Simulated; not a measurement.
# GaMo₃: competing structures

Level of theory: DFT PBE, scalar-relativistic, plane waves, PAW. Settings: cutoff 420 eV, Γ-centred meshes no coarser than 0.19 Å⁻¹ for metals and 0.3 Å⁻¹ for insulators (2π included), Gaussian smearing.

Temperature and zero-point effects are left out. Only the structures computed here compete, so a lower one can exist. The k mesh leaves about 4 meV/atom of noise in metals. No run is spin-polarised.

```json
{"#": "1", "started from": "database cell", "space group": "Pm-3n (No. 223)", "atoms": "8", "V (Å³/atom)": "15.3", "ΔE (meV/atom)": "0", "gap on mesh (eV)": "0.00"}
{"#": "2", "started from": "Ni3Sn (D0_19) type", "space group": "P6_3/mmc (No. 194)", "atoms": "8", "V (Å³/atom)": "15.6", "ΔE (meV/atom)": "171", "gap on mesh (eV)": "0.00"}
{"#": "3", "started from": "TiAl3 (D0_22) type", "space group": "I4/mmm (No. 139)", "atoms": "4", "V (Å³/atom)": "15.5", "ΔE (meV/atom)": "261", "gap on mesh (eV)": "0.00"}
{"#": "4", "started from": "ReO3 type", "space group": "Pm-3m (No. 221)", "atoms": "4", "V (Å³/atom)": "25.2", "ΔE (meV/atom)": "2850", "gap on mesh (eV)": "0.00"}
```

The lowest structure: Space group Pm-3n (No. 223), cubic, a = 4.965 Å. Ga has 12 Mo at 2.78 Å; Mo is coordinated by 2 Mo at 2.48 Å, 4 Ga at 2.78 Å and 8 Mo at 3.04 Å. Its energy against the elements is -0.16 eV/atom. Energies over the elements count from the lowest elemental structures computed at the same level, with no empirical corrections.

Space group Pm-3n (No. 223). a = 4.965 Å, b = 4.965 Å, c = 4.965 Å, α = 90.00°, β = 90.00°, γ = 90.00°
| atom | site | symmetry | x | y | z |
| --- | --- | --- | --- | --- | --- |
| Ga | 2a | m-3. | 0.0000 | 0.0000 | 0.0000 |
| Mo | 6c | -4m.2 | 0.2500 | 0.0000 | 0.5000 |

The second: Space group P6_3/mmc (No. 194), hexagonal, a = 5.589 Å, c = 4.608 Å. Around Ga lie 12 Mo at 2.80–2.85 Å; Mo is coordinated by 8 Mo at 2.67–2.92 Å and 4 Ga at 2.80–2.85 Å.

Run times: 8 of the runs behind this took 2.9 s to 5.9 min of wall time each (median 34 s), on 1 to 4 threads of various Arm Neoverse and Intel Xeon processors (where recorded). Launch command of the longest: `dft run input.yaml --threads 1 --pin off --max-ram 2560MiB --backend cpu --events-out ev --progress --plain --runs-dir out`. Some hosts were shared, and the program was a development build.
